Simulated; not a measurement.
# MoSe2: band structure with BLYP

Aim: the band structure of MoSe2 with BLYP.

All numbers are computed with an electronic-structure code; they aren't measurements. Logs are shortened: lines on timing, memory, paths and dates and some standing lists are left out, and cuts for length are marked.

**1. Starting point**

The cell holds a slab with vacuum, 12 atoms: a = 3.321 Å, b = 3.321 Å, c = 36.044 Å, α = 90.00°, β = 90.00°, γ = 120.00°.

**2. Band structure, BLYP**

Input file input.yaml:

```yaml
crystal:
  lattice:
    - [3.3211509288, 0.0, 0.0]
    - [-1.6605754644, 2.8762010742, 0.0]
    - [0.0, 0.0, 36.0444960177]
  atoms:
    - { symbol: Mo, position: [0.3333333333, 0.6666666667, 0.09443561] }
    - { symbol: Mo, position: [0.3333333333, 0.6666666667, 0.71745769] }
    - { symbol: Mo, position: [0.6666666667, 0.3333333333, 0.28254231] }
    - { symbol: Mo, position: [0.6666666667, 0.3333333333, 0.90556439] }
    - { symbol: Se, position: [0.6666666667, 0.3333333333, 0.04853547] }
    - { symbol: Se, position: [0.6666666667, 0.3333333333, 0.67161691] }
    - { symbol: Se, position: [0.3333333333, 0.6666666667, 0.2366364] }
    - { symbol: Se, position: [0.3333333333, 0.6666666667, 0.85966561] }
    - { symbol: Se, position: [0.6666666667, 0.3333333333, 0.14033439] }
    - { symbol: Se, position: [0.6666666667, 0.3333333333, 0.7633636] }
    - { symbol: Se, position: [0.3333333333, 0.6666666667, 0.32838309] }
    - { symbol: Se, position: [0.3333333333, 0.6666666667, 0.95146453] }
hamiltonian:
  xc: blyp
  pseudopotentials: { kind: paw }
kpoints:
  mp_grid: { grid: [9, 9, 1] }
  band_path:
    path:
      - [[0.0, 0.0, 0.0], [0.5, 0.0, 0.0], [0.3333333333, 0.3333333333, 0.0], [0.0, 0.0, 0.0], [0.0, 0.0, 0.5], [0.5, 0.0, 0.5], [0.3333333333, 0.3333333333, 0.5], [0.0, 0.0, 0.5]]
      - [[0.5, 0.0, 0.5], [0.5, 0.0, 0.0]]
      - [[0.3333333333, 0.3333333333, 0.0], [0.3333333333, 0.3333333333, 0.5]]
    npoints: 10
scf:
  occupations: { method: fermi_dirac, width: 0.05 }
  n_extra_bands: 30
output:
  forces: true
  stress: true
  eigenvalues: true
  fatbands: false
```

Potentials or basis: built-in PAW.

The run is started by

```sh
dft run input.yaml --threads 4 --pin off --max-ram 11264MiB --backend cpu --events-out ev --progress --plain --runs-dir out
```

What it wrote:

```text
Warning: RAYON_NUM_THREADS=4 ignored (pool sized by the plan → 4); use --threads N
scf.n_extra_bands = 30 over 92 filled bands (N_el = 184.0): the run solves 122 bands
Engine: dft, aarch64-unknown-linux-gnu
Pseudopotentials: kind: paw
Pseudopotential: Mo, paw, valence charge 14, recommended cutoff 420 eV (normal), Mo.paw
Pseudopotential: Se, paw, valence charge 16, recommended cutoff 420 eV (normal), Se.paw
Functional definition: BLYP
  parameter beta = 0.0042
  parameter a = 0.04918
  parameter b = 0.132
  parameter c = 0.2533
  parameter d = 0.349
  exchange = b88_x(beta = beta)
  correlation = lyp_c(a = a, b = b, c = c, d = d)
Crystal: 12 atoms, lattice volume = 344.308 Å³
Basis set: ecut = 420 eV, 6841 PW (Γ), exchange–correlation on 48×48×486 points (8 copies of the dense FFT grid, shifted against one another)
Bands: 122, of which v1, the nominal top of the filled ones, is band 92 counted from 1 (91 counted from 0)
Symmetry: 12 space group operations
Space group: P-3m1 (ITA 164), of the structure as read, at distance tolerance 7.0e-5 Å
k-points: 12 of 81
Non-local potential: Mo, projectors of the file, l = 0: 3, l = 1: 2, l = 2: 2, l = 3: 1
Non-local potential: Se, projectors of the file, l = 0: 2, l = 1: 2, l = 2: 3, l = 3: 1
PAW form: soft (Blöchl's): semilocal exchange-correlation on the pseudo side does not see the compensation charge
PAW frozen core: Mo, regenerated for the run's functional, and the local potential with it (the file was generated under x = pbe(κ = 0.804, μ = 0.2195149727645171), c = pbe(β = 0.06672455060314922))
PAW frozen core: Se, regenerated for the run's functional, and the local potential with it (the file was generated under x = pbe(κ = 0.804, μ = 0.2195149727645171), c = pbe(β = 0.06672455060314922))
PAW one-centre angular grid: Mo, 590 points (default); XC on 64 Gauss nodes
PAW one-centre angular grid: Se, 590 points (default); XC on 64 Gauss nodes
Initial density: superposition of atomic densities (neutral atoms: chi_scale 0, normalization atom), corrected by the library's trained network
Initial wavefunctions: pseudopotential atomic-orbital guess
Functional: x = b88, c = lyp
SCF iter   1: F=—  HF=-63724.943660 eV  |F-HF|=—  |Δ(HF+E_count)|=         —  Δρ=8.38e-3  dr2=3.96e-1  ethr=1.77e-3  ⟨swp⟩=6.2  Hψ=5684  notcnv=0  defer=73
preconditioner: auto → Resta (q_TF=auto, 2.458 Å⁻¹)  ε∞=3.9  [insulator: Δε(μ)=1.084 eV  Ē_g=9.981 eV  σ=0.050 eV  W_gap=1.00  n_scr=106 (ndim 8)  ℏωp=17.0 eV  f_vac=0.296  D(μ)=0.00/eV (n_scr^D=0)  ε∞_Penn≈3.9  vacuum switching on, ρ_ref=7.2e-3 e/Å³]
SCF iter   2: F=—  HF=-63724.903514 eV  |F-HF|=—  |Δ(HF+E_count)|=   4.01e-2  Δρ=4.73e-3  dr2=1.41e-1  ethr=2.15e-4  ⟨swp⟩=2.2  Hψ=2216  notcnv=0  defer=204
SCF iter   3: F=—  HF=-63724.894094 eV  |F-HF|=—  |Δ(HF+E_count)|=   9.42e-3  Δρ=2.71e-3  dr2=5.98e-2  ethr=7.69e-5  ⟨swp⟩=2.2  Hψ=1667  notcnv=0  defer=204
SCF iter   4: F=—  HF=-63724.890192 eV  |F-HF|=—  |Δ(HF+E_count)|=   3.90e-3  Δρ=5.47e-4  dr2=8.36e-4  ethr=3.25e-5  ⟨swp⟩=2.4  Hψ=1753  notcnv=0  defer=204
SCF iter   5: F=—  HF=-63724.890868 eV  |F-HF|=—  |Δ(HF+E_count)|=   6.76e-4  Δρ=2.38e-4  dr2=6.36e-4  ethr=4.54e-7  ⟨swp⟩=3.0  Hψ=2332  notcnv=0  defer=204
SCF iter   6: F=—  HF=-63724.891015 eV  |F-HF|=—  |Δ(HF+E_count)|=   1.47e-4  Δρ=1.16e-4  dr2=1.55e-4  ethr=3.45e-7  ⟨swp⟩=2.0  Hψ=1562  notcnv=0  defer=206
SCF iter   7: F=—  HF=-63724.891063 eV  |F-HF|=—  |Δ(HF+E_count)|=   4.80e-5  Δρ=3.89e-5  dr2=1.16e-5  ethr=8.42e-8  ⟨swp⟩=2.0  Hψ=1455  notcnv=0  defer=206
SCF iter   8: F=—  HF=-63724.891124 eV  |F-HF|=—  |Δ(HF+E_count)|=   6.10e-5  Δρ=9.38e-6  dr2=8.42e-7  ethr=6.31e-9  ⟨swp⟩=2.2  Hψ=1770  notcnv=0  defer=206
SCF iter   9: F=—  HF=-63724.891125 eV  |F-HF|=—  |Δ(HF+E_count)|=   1.47e-6  Δρ=3.62e-6  dr2=1.68e-7  ethr=4.58e-10  ⟨swp⟩=2.2  Hψ=1701  notcnv=0  defer=206
SCF iter  10: F=—  HF=-63724.891126 eV  |F-HF|=—  |Δ(HF+E_count)|=   1.00e-7  Δρ=2.90e-6  dr2=1.11e-7  ethr=5.43e-11  ⟨swp⟩=13.1  Hψ=7677  notcnv=0
SCF iter  11: F=-63724.891126 eV  HF=-63724.891126 eV  |F-HF|=1.59e-9  |Δ(HF+E_count)|=   2.47e-8  Δρ=1.18e-6  dr2=1.57e-8  ethr=5.43e-11  ⟨swp⟩=3.7  Hψ=3975  notcnv=0
SCF 1 converged in 11 iterations: F = -63724.891126 eV  dr2 = 1.57e-8
NSCF: frozen V_eff on 93 k-points
SCF converged after 11 iterations
Free energy (F): -63724.891126 eV
Harris-Foulkes:  -63724.891126 eV  (|F-HF|=1.59e-9)
Internal energy: -63724.891124 eV  (E = F + TS)
E sigma→0 (E₀):  -63724.891125 eV
Entropy (-TS):   -0.000001 eV (-0.000 meV/atom)
Fermi energy:    7.993589 eV
--- Per-component energies (eV) ---
  E_band       = -4134.453929
  E_kinetic    = 2730.366734
  E_local      = -153421.908866  (includes V_loc(G=0)·N_el)
  E_nonlocal   = -4215.798159
  E_hartree    = 75632.936015
  E_xc         = -1550.440778
  E_vxc        = -1673.059705  (∫ρ·V_xc dr)
  E_paw        = -28263.700828  (= ΣΔE_a)
  E_vpaw       = 1180.081882  (= ΣTr[D̂ρ^β])
  E_aug_tail   = -0.004640  (compensation charges beyond the density's cutoff)
  E_ewald      = 45361.214757
  E_core_change = 2.444641  (= ΣΔE_core)
  E_smearing   = -0.000001  (= −TS)
  E_closure    = -0.000000  (closes the sum)
  Σ components = -63724.891126   (vs F -63724.891126, Δ=0.00e0)
--- Forces (eV/Å), atoms counted from 1 ---
  atom   1  Mo    -0.00000000    -0.00000000    -0.00194368
  atom   2  Mo    -0.00000000    -0.00000000     0.00805911
  atom   3  Mo     0.00000000     0.00000000    -0.00805911
  atom   4  Mo     0.00000000     0.00000000     0.00194368
  atom   5  Se    -0.00000000    -0.00000000    -0.61434293
  atom   6  Se    -0.00000000    -0.00000000    -0.75193665
  atom   7  Se    -0.00000000     0.00000000    -0.60763869
  atom   8  Se    -0.00000000     0.00000000    -0.60835419
  atom   9  Se     0.00000000    -0.00000000     0.60835419
  atom  10  Se     0.00000000    -0.00000000     0.60763869
  atom  11  Se     0.00000000     0.00000000     0.75193665
  atom  12  Se     0.00000000     0.00000000     0.61434293
  max |Σ_I F_I| component: 1.27e-17 eV/Å
--- Stress (GPa, compression-positive) ---
        5.690331       0.000000      -0.000000
        0.000000       5.690331       0.000000
       -0.000000      -0.000000       5.240910
  P = ⅓ Tr σ = 5.5405 GPa (55.405 kbar)
--- Band table (eV; the first three rows and the last of 12) ---
  k-point 0: bands = ["-53.6377", "-53.6377", "-53.6347", "-53.6347", "-40.1104", "-40.1104", "-40.1104", "-40.1104", "-40.1099", "-40.1099", "-40.1099", "-40.1099", "-40.1069", "-40.1069", "-40.1069", "-40.1069", "-40.1065", "-40.1065", "-40.1065", "-40.1065", "-40.0718", "-40.0718", "-40.0717", "-40.0717", "-40.0707", "-40.0707", "-40.0706", "-40.0706", "-40.0682", "-40.0682", "-40.0682", "-40.0682", "-40.0657", "-40.0657", "-40.0657", "-40.0657", "-40.0564", "-40.0563", "-40.0540", "-40.0540", "-40.0525", "-40.0525", "-40.0488", "-40.0488", "-27.7680", "-27.7680", "-27.7651", "-27.7651", "-27.6180", "-27.6180", "-27.6180", "-27.6180", "-27.6153", "-27.6153", "-27.6153", "-27.6153", "-7.0327", "-6.9973", "-6.9499", "-6.9162", "-6.0605", "-6.0000", "-5.9302", "-5.8853", "1.6302", "1.7951", "2.0267", "2.2187", "4.8029", "5.0412", "5.0412", "5.0433", "5.0433", "5.0459", "5.0459", "5.0475", "5.0475", "5.1798", "5.6905", "6.0094", "6.0094", "6.0158", "6.0158", "6.0233", "6.0233", "6.0277", "6.0277", "6.1886", "6.8171", "7.1120", "7.3477", "7.4697", "10.0211", "10.0211", "10.0311", "10.0311", "10.0459", "10.0459", "10.0525", "10.0525", "10.2287", "10.2287", "10.2594", "10.2594", "10.2905", "10.2905", "10.3071", "10.3071", "11.8548", "12.1296", "12.8320", "13.1441", "13.1497", "13.4078", "14.0024", "15.5126", "15.5632", "15.7442", "15.8127", "15.8245", "15.9174", "16.2101"]
  k-point 1: bands = ["-53.6353", "-53.6353", "-53.6323", "-53.6323", "-40.1103", "-40.1103", "-40.1100", "-40.1100", "-40.1099", "-40.1099", "-40.1095", "-40.1095", "-40.1068", "-40.1068", "-40.1066", "-40.1066", "-40.1065", "-40.1065", "-40.1061", "-40.1061", "-40.0718", "-40.0718", "-40.0718", "-40.0718", "-40.0709", "-40.0709", "-40.0707", "-40.0707", "-40.0682", "-40.0682", "-40.0682", "-40.0682", "-40.0659", "-40.0659", "-40.0658", "-40.0658", "-40.0562", "-40.0561", "-40.0538", "-40.0537", "-40.0523", "-40.0523", "-40.0485", "-40.0485", "-27.7618", "-27.7618", "-27.7589", "-27.7589", "-27.6463", "-27.6463", "-27.6436", "-27.6436", "-27.6244", "-27.6244", "-27.6217", "-27.6217", "-6.8732", "-6.8384", "-6.7917", "-6.7585", "-5.9721", "-5.9141", "-5.8478", "-5.8053", "1.8265", "1.9885", "2.2186", "2.4114", "4.5191", "4.6455", "4.6502", "4.6573", "4.6610", "4.8016", "5.0991", "5.2011", "5.2046", "5.2091", "5.2120", "5.2757", "5.7520", "5.7598", "5.7690", "5.7745", "6.0920", "6.1585", "6.3136", "6.5699", "6.8100", "7.0520", "7.1980", "7.2653", "9.6236", "9.6447", "9.6555", "9.6783", "9.6786", "9.7678", "9.8086", "9.8422", "9.9802", "10.0109", "10.0525", "10.0808", "10.2511", "10.2759", "10.2972", "10.3070", "12.1364", "12.4590", "13.5603", "13.8114", "13.8894", "14.1703", "14.4086", "15.7564", "15.8048", "16.1052", "16.2754", "16.6485", "16.7396", "16.8777"]
  k-point 2: bands = ["-53.6291", "-53.6291", "-53.6262", "-53.6262", "-40.1102", "-40.1102", "-40.1099", "-40.1099", "-40.1087", "-40.1087", "-40.1083", "-40.1083", "-40.1067", "-40.1067", "-40.1065", "-40.1065", "-40.1053", "-40.1053", "-40.1049", "-40.1049", "-40.0720", "-40.0720", "-40.0719", "-40.0719", "-40.0714", "-40.0714", "-40.0708", "-40.0708", "-40.0685", "-40.0685", "-40.0684", "-40.0684", "-40.0663", "-40.0663", "-40.0659", "-40.0659", "-40.0556", "-40.0556", "-40.0532", "-40.0532", "-40.0517", "-40.0517", "-40.0479", "-40.0479", "-27.7461", "-27.7460", "-27.7432", "-27.7432", "-27.7174", "-27.7174", "-27.7147", "-27.7147", "-27.6407", "-27.6407", "-27.6380", "-27.6380", "-6.4358", "-6.4035", "-6.3598", "-6.3288", "-5.7306", "-5.6802", "-5.6239", "-5.5887", "2.2846", "2.4277", "2.6355", "2.8135", "3.7824", "3.7955", "3.8166", "3.8594", "3.9392", "4.1092", "4.2597", "4.3385", "5.2193", "5.2291", "5.2411", "5.2489", "5.6219", "5.6306", "5.6407", "5.6471", "5.8514", "5.9643", "6.1435", "6.3278", "6.5708", "6.6302", "6.6622", "6.6719", "8.9259", "9.0442", "9.2086", "9.3844", "9.4997", "9.5346", "9.5390", "9.5784", "9.6070", "9.7096", "9.8607", "9.9662", "10.6707", "10.7127", "10.7592", "10.7876", "12.7835", "13.0885", "14.3062", "14.5693", "14.7459", "15.1486", "15.2736", "16.1517", "16.1883", "16.2495", "16.3372", "16.3561", "16.4385", "16.6057"]
  k-point 11: bands = ["-53.6144", "-53.6144", "-53.6114", "-53.6114", "-40.1085", "-40.1085", "-40.1078", "-40.1078", "-40.1075", "-40.1075", "-40.1074", "-40.1074", "-40.1051", "-40.1051", "-40.1044", "-40.1044", "-40.1041", "-40.1041", "-40.1040", "-40.1040", "-40.0732", "-40.0732", "-40.0724", "-40.0724", "-40.0717", "-40.0716", "-40.0712", "-40.0712", "-40.0695", "-40.0695", "-40.0688", "-40.0688", "-40.0669", "-40.0669", "-40.0663", "-40.0663", "-40.0544", "-40.0544", "-40.0518", "-40.0518", "-40.0505", "-40.0505", "-40.0466", "-40.0466", "-27.7986", "-27.7986", "-27.7960", "-27.7960", "-27.7674", "-27.7674", "-27.7647", "-27.7647", "-27.7081", "-27.7081", "-27.7051", "-27.7051", "-5.0739", "-5.0739", "-5.0664", "-5.0664", "-4.9686", "-4.9686", "-4.9589", "-4.9589", "2.2562", "2.2829", "2.3175", "2.3419", "2.8033", "2.8033", "2.8221", "2.8221", "3.3375", "3.3827", "3.4360", "3.4714", "3.8165", "3.8165", "3.8805", "3.8805", "4.3579", "4.3579", "4.4424", "4.4424", "5.1464", "5.1464", "5.1846", "5.1846", "7.1662", "7.1920", "7.2256", "7.2501", "8.6302", "8.6302", "8.6323", "8.6323", "9.6057", "9.7646", "9.9743", "10.1398", "10.2149", "10.2149", "10.2383", "10.2383", "11.4698", "11.4698", "11.5112", "11.5112", "13.4230", "13.7281", "14.1438", "14.2273", "14.2273", "14.3766", "14.3766", "14.5215", "16.2087", "16.2087", "16.5557", "16.5557", "17.2234", "17.3386"]
```

Wall time 44 s (4 threads of Arm Neoverse V1, shared host); peak memory 2.3 GiB.

What came out:

```yaml
Free_energy: -63724.8911 eV
Largest_force: 0.752 eV/Å
Band_gap_on_the_k_mesh: 1.16 eV, indirect (least direct gap 1.38 eV)
Band_gap_along_the_path: 1.16 eV, indirect (least direct gap 1.38 eV)
```

Forces in eV/Å, atoms in the order of the input:
```
Mo   0.000  0.000 -0.002
Mo   0.000  0.000  0.008
Mo   0.000  0.000 -0.008
Mo   0.000  0.000  0.002
Se   0.000  0.000 -0.614
Se   0.000  0.000 -0.752
Se   0.000  0.000 -0.608
Se   0.000  0.000 -0.608
Se   0.000  0.000  0.608
Se   0.000  0.000  0.608
Se   0.000  0.000  0.752
Se   0.000  0.000  0.614
```

Stress tensor (GPa, compression positive):
```
5.69 0.00 0.00
0.00 5.69 0.00
0.00 0.00 5.24
```

Levels at the corners of the path, in eV from the valence-band top:
```
point  band 88  band 89  band 90  band 91  band 92  band 93  band 94  band 95  band 96  band 97
    Γ    -1.28    -0.65    -0.36    -0.12     0.00     2.55     2.55     2.56     2.56     2.58
    M    -0.91    -0.87    -0.86    -0.85    -0.84     1.56     1.57     1.58     1.58     1.93
    K    -2.29    -0.30    -0.28    -0.24    -0.22     1.16     1.16     1.16     1.16     2.14
    Γ    -1.28    -0.65    -0.36    -0.12     0.00     2.55     2.55     2.56     2.56     2.58
    A    -1.28    -0.65    -0.36    -0.12     0.00     2.55     2.55     2.56     2.56     2.58
    L    -0.91    -0.87    -0.86    -0.85    -0.84     1.56     1.57     1.58     1.58     1.93
    H    -2.29    -0.30    -0.28    -0.24    -0.22     1.16     1.16     1.16     1.16     2.14
    A    -1.28    -0.65    -0.36    -0.12     0.00     2.55     2.55     2.56     2.56     2.58
    L    -0.91    -0.87    -0.86    -0.85    -0.84     1.56     1.57     1.58     1.58     1.93
    M    -0.91    -0.87    -0.86    -0.85    -0.84     1.56     1.57     1.58     1.58     1.93
    K    -2.29    -0.30    -0.28    -0.24    -0.22     1.16     1.16     1.16     1.16     2.14
    H    -2.29    -0.30    -0.28    -0.24    -0.22     1.16     1.16     1.16     1.16     2.14
```

Caveat: the PAW data sets come from PBE, with cores solved anew for the run's functional, which leaves a small shift of forces and pressure. A hybrid or GW would open this gap; BLYP tends to underestimate it.
